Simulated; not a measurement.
The system is ZrB.

```
Zr B
1.0
     0.00000    2.32500    2.32500
     2.32500    0.00000    2.32500
     2.32500    2.32500    0.00000
Zr B
1 1
Direct
  0.00000 0.00000 0.00000
  0.50000 0.50000 0.50000
```

```yaml
Program: an electronic-structure code
Task: relaxation of cell and atoms
Functional: RPBE
Potentials_or_basis: built-in PAW
Cutoff: "420 eV (not typed: the program's choice for these potentials)"
k_mesh: 10 × 10 × 10
Occupations: fermi-dirac, width 0.05 eV
Spin: no spin polarisation
```

At the start: volume 12.57 Å³/atom.

**Question.** How do energy, volume and symmetry change on relaxing?

**Answer.** It ends after 7 steps and the volume is 14.99 Å³/atom (+19.3 %); space group Fm-3m (No. 225, to 0.05 Å).

The path:
```csv
step,energy change (eV),largest force (eV/Å),volume (Å³)
1,0.0000,0.0000,25.14
2,-0.4761,0.0000,28.99
3,-0.4906,0.0000,29.74
4,-0.4912,0.0000,29.95
5,-0.4959,0.0000,29.95
6,-0.4959,0.0000,29.98
7,-0.4959,0.0000,29.98
```

Final structure:
```yaml
crystal:
  lattice:
    - [0.00000, 2.46578, 2.46578]
    - [2.46578, 0.00000, 2.46578]
    - [2.46578, 2.46578, 0.00000]
  atoms:
    - { symbol: Zr, position: [0.00000, 0.00000, 0.00000] }
    - { symbol: B, position: [0.50000, 0.50000, 0.50000] }
```

Caveat: the volume moved by over 15 %; the plane-wave basis is chosen anew once the cell has moved, so the energies of steps on either side of that aren't comparable; the PAW data sets come from PBE, with cores solved anew for the run's functional, which leaves a small shift of forces and pressure.

Timing: the RPBE cell relaxation behind this (2 atoms in its input) took 6.2 s on 2 threads of Intel Xeon Platinum 8259CL (Skylake/Cascade Lake), with a peak memory of 0.37 GiB. Command: `dft run input.yaml --threads 2 --pin off --max-ram 5632MiB --backend cpu --events-out ev --progress --plain --runs-dir out`. The host was shared, and the program was a development build.
